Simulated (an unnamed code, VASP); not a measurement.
**MnH2O2 (Pyrochroite): VASP beside the unnamed code**

```
CELL_PARAMETERS angstrom
3.25000 0.00000 0.00000
-1.62500 2.81458 0.00000
0.00000 0.00000 4.48000
ATOMIC_POSITIONS crystal
Mn 0.00000 0.00000 0.00000
O 0.66667 0.33333 0.77400
O 0.33333 0.66667 0.22600
H 0.66667 0.33333 0.55400
H 0.33333 0.66667 0.44600
```

Alike in both runs: task optical spectrum; functional PBEsol; dispersion D4; k mesh 9 × 9 × 6; occupations gaussian, width 0.1 eV; collinear spin, random start; Hubbard terms Mn d U = 6 eV.

|  | VASP | unnamed code |
| --- | --- | --- |
| version | VASP 6.6.1 | unnamed code |
| potentials or method | VASP PAW PBE potentials, release 54 (Mn_pv, O, H) | unnamed-code PAW |
| plane-wave cutoff (eV) | 520 | 420 |
| valence electrons in the cell | 27 | 29 |

The unnamed code gave:

| Quantity | Value |
| --- | --- |
| gap on the k mesh at the Fermi level (eV) | 1.65 |
| least direct gap on the mesh (eV) | 1.88 |
| net moment per atom (μB) | 1.00 |
| size of the moment on the site where the two differ most (μB) | 4.22 |
| dispersion energy (meV/atom) | -82.8 |

Problem. Estimate VASP's values.

Solution. gap on the k mesh at the Fermi level (eV): 1.66; least direct gap on the mesh (eV): 1.88; net moment per atom (μB): 1.00; size of the moment on the site where the two differ most (μB): 4.67; dispersion energy (meV/atom): -82.7.

Site moments also hang on the region over which each program counts them. The programs project onto different local orbitals, so the same U acts differently. The two sets of potentials don't hold the same shells in valence.

Caveats: spectra need much finer meshes, so this one isn't converged; independent-particle spectra lack excitons; a cell with one magnetic atom can't hold antiferromagnetic order, which such compounds often take; an odd mesh through Γ misses points on the zone boundary, where band edges often lie (VASP); the magnetic or orbital state may not be the lowest (unnamed code); odd divisions of the mesh miss points on the zone boundary, where band edges often lie, so the gap on the mesh can be too wide (unnamed code). The state reached can hang on the start; a lower one may exist.

How long it took:

- unnamed code: 17 min of wall time on 2 threads of an Intel Xeon Platinum 8488C (Sapphire Rapids), started by `dft run input.yaml --threads 2 --pin off --max-ram 5632MiB --backend cpu --events-out ev --progress --plain --runs-dir out`.

Each time is that of a single run on a shared host, so it is rough. A run may also have computed things that aren't shown. The unnamed code was a development build. These times show the scale of the cost.
